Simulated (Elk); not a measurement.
**ZrO2 under changes of volume**

One of the cells (10.990 Å³/atom); the others are scaled copies at fixed shape and fractional positions:

```
Zr O
1.0
     0.00000    2.54507    2.54507
     2.54507    0.00000    2.54507
     2.54507    2.54507    0.00000
Zr O
1 2
Direct
  0.00000 0.00000 0.00000
  0.75000 0.75000 0.75000
  0.25000 0.25000 0.25000
```

Measurements of this composition are mostly on another form, of space group No. 14.

```yaml
Program: Elk 11.2.3 (patched build)
Functional: PBE
Potentials_or_basis: APW+lo converged
rgkmax: 10
k_mesh: 9 × 9 × 9
Occupations: fermi-dirac, width 0.05 eV
Spin: no spin polarisation
```

```tsv
volume (Å³/atom)	energy over the lowest point (meV/atom)	gap on the mesh (eV)
10.331	?	?
10.551	26.37	3.53
10.770	10.19	3.47
10.990	1.64	3.41
11.210	0.00	3.35
11.430	4.57	3.30
11.650	14.74	3.24
```

Q: What does the run at 10.331 Å³/atom give?

A: Energy over the lowest point 51.01 meV/atom; gap on the mesh 3.58 eV.

Worked out: A Birch-Murnaghan fit of order 3 (a polynomial in V^(-2/3)) to the other rows has its minimum at 11.15 Å³/atom with B0 = V·E''(V) = 236 GPa and B' = 4.4. It gives 51.18 meV/atom at 10.331 Å³/atom, against the run's 51.01. A straight line through the other rows of the gap, of slope -2.91 eV per unit of ln V, extrapolates to 3.59 eV, against the run's 3.58.

Energies are extrapolated to zero smearing.

Caveats: an odd mesh through Γ misses points on the zone boundary, where band edges often lie. Spin-orbit coupling on Zr is left out.

Cost: 7 timed runs behind this (PBE equation of state; inputs of 3 atoms) needed 58 to 70 s of wall time each (median 63 s), on 4 threads of Arm Neoverse V2. Launch command: `OMP_NUM_THREADS=4 elk`. The hosts were shared with other jobs, which can slow a run.
